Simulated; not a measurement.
A plane-wave DFT run (scalar-relativistic PAW potentials unless the input names others): input and command.

```yaml
crystal:
  lattice:
    - [0.0, 2.074438375, 2.074438375]
    - [2.074438375, 0.0, 2.074438375]
    - [2.074438375, 2.074438375, 0.0]
  atom:
    - { symbol: Ti, position: [0.0, 0.0, 0.0] }
    - { symbol: O, position: [0.5, 0.5, 0.5] }
basis:
  ecutwfc: 420
kpoints:
  mp_grid: { grid: [16, 16, 16] }
hamiltonian:
  xc: pbe
scf:
  occupations: { method: gaussian, width: 0.1 }
  max_iter: 50
output:
  forces: true
  eigenvalues: true
  stress: true
```

```bash
dft run input.yaml --threads 1 --pin off --max-ram 2560MiB --backend cpu --events-out ev --progress --plain --runs-dir out
```

Question: Will this input run?

Answer: The program refuses it, because of a misspelt key (the key crystal.atoms typed as atom). With the key spelt rightly it is accepted.

Abridged log:
```
Error: YAML parse error: error: line 6 column 3: unknown field `atom`, expected one of checkpoint, saddle_side, structure_sha256, lattice, periodic, space_group, setting, atoms, reduce_to_primitive, conventional_axes, supercell, defects, symmetry, host
 --> <input>:6:3
  |
4 |     - [2.074438375, 0.0, 2.074438375]
5 |     - [2.074438375, 2.074438375, 0.0]
6 |   atom:
  |   ^ unknown field `atom`, expected one of checkpoint, saddle_side, structure_sha256, lattice, periodic, space_group, setting, atoms, reduce_to_primitive, conventional_axes, supercell, defects, symmetry, host
7 |     - { symbol: Ti, position: [0.0, 0.0, 0.0] }
8 |     - { symbol: O, position: [0.5, 0.5, 0.5] }
  |
```